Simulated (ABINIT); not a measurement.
Runs of ABINIT 10.8.3 (patched build) on NbAl3. It takes space group I4/mmm (No. 139, tetragonal). The conventional cell has a = 3.834 Å, b = 3.834 Å, c = 8.585 Å, α = 90.00°, β = 90.00°, γ = 90.00°. Nb (site symmetry 4/mmm) has 12 Al at 2.71 to 2.88 Å as nearest neighbours. Al (site symmetry -4m2) is surrounded by 8 Al at 2.71 to 2.88 Å and 4 Nb at 2.88 Å. Al (site symmetry 4/mmm) has 4 Nb at 2.71 Å and 8 Al at 2.88 Å as nearest neighbours. The cell comes from a database or a generator and needn't be the stable form of this composition.

| potentials or basis | cutoff (eV) | fine-grid cutoff | gap on the mesh (eV) | pressure (GPa) |
| --- | --- | --- | --- | --- |
| PseudoDojo NC SR PBE v0.4 stringent | 1116 | - | none | 1.8 |
| PseudoDojo NC SR PBE v0.5 stringent | 1116 | - | none | 1.8 |
| JTH PAW PBE v2.0 | 435 | 870.764 eV | none | (a) |
| SPMS NC PBE v1.0 | 816 | - | none | 1.8 |
| unnamed-code NC PBE | 1116 | - | none | 1.9 |

Alike in all rows: task single point; level PBE; no spin polarisation; cell as given; k mesh 10 × 10 × 10; smearing fermi-dirac 0.05 eV.

Fill in the values left out.

(a) 1.7.

A k mesh can miss the band edges, and the runs leave out spin-orbit coupling on Nb.

A gap of «none» marks a metal or a gap under the smearing width.

Timing: 5 timed runs behind this (PBE single point; inputs of 4 atoms) needed 74 s to 6.4 min of wall time each (median 5.9 min), on one thread of Arm Neoverse V2. Launch command: `abinit run.abi > log 2>&1`. The hosts were shared with other jobs, which can slow a run.
